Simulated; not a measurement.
Energy, volume and coordination in YbB6

These are results of DFT PBE, scalar-relativistic, plane waves, PAW, not measurements. All cells share a 420 eV cutoff and Γ-centred k meshes spaced at most about 0.3 Å⁻¹ (about 0.25 or finer for metals, 2π included). No spin polarisation.

All energies are static (0 K, no zero-point motion). Rows are sorted by volume; energies count from the lowest form computed. Coordination counts B atoms around Yb (those within 1.25 times the shortest such distance or 1.15 times the sum of covalent radii; a plus sign parts nearer from farther groups).

```
row   form    source  atoms  coordination  V (Å³/atom)  gap on mesh (eV)  ΔE (meV/atom)
  1   C2/m  invented      7         Yb 12          8.6                 0            315
  2   Imm2  invented      7         Yb 18          8.9                 0            345
  3  Im-3m  invented      7         Yb 24          8.9                 0            462
  4  Pm-3m       COD      7         Yb 24         10.0                 0              0
  5    R-3  invented      7       Yb 12+6         11.1                 0              ?
```

The cell of row 5:

Space group R-3:H (No. 148). a = 4.434 Å, b = 4.434 Å, c = 13.632 Å, α = 90.00°, β = 90.00°, γ = 120.00°
| atom | site | symmetry | x | y | z |
| --- | --- | --- | --- | --- | --- |
| Yb | 3a | -3. | 0.0000 | 0.0000 | 0.0000 |
| B | 18f | 1 | 0.0536 | 0.8071 | 0.1820 |

Problem. How far above the lowest form does the open row lie?

Solution. 0.51 eV/atom, which puts it above row 3, the highest in the table. Counting B atoms around Yb, row 5 has Yb 12+6 and the lowest form (row 4) has Yb 24. Row 5 holds B–B nets (shortest 1.70 Å); the lowest form (row 4) holds B–B bonds in all directions (shortest 1.65 Å).

The lowest form is a structure that the Crystallography Open Database (COD) lists.

The 4f shell of Yb is treated without a Hubbard U. Cells relaxed within their symmetry can be saddle points. Some structure types and database cells were kept out of the candidates from the start, so a known form may be missing.
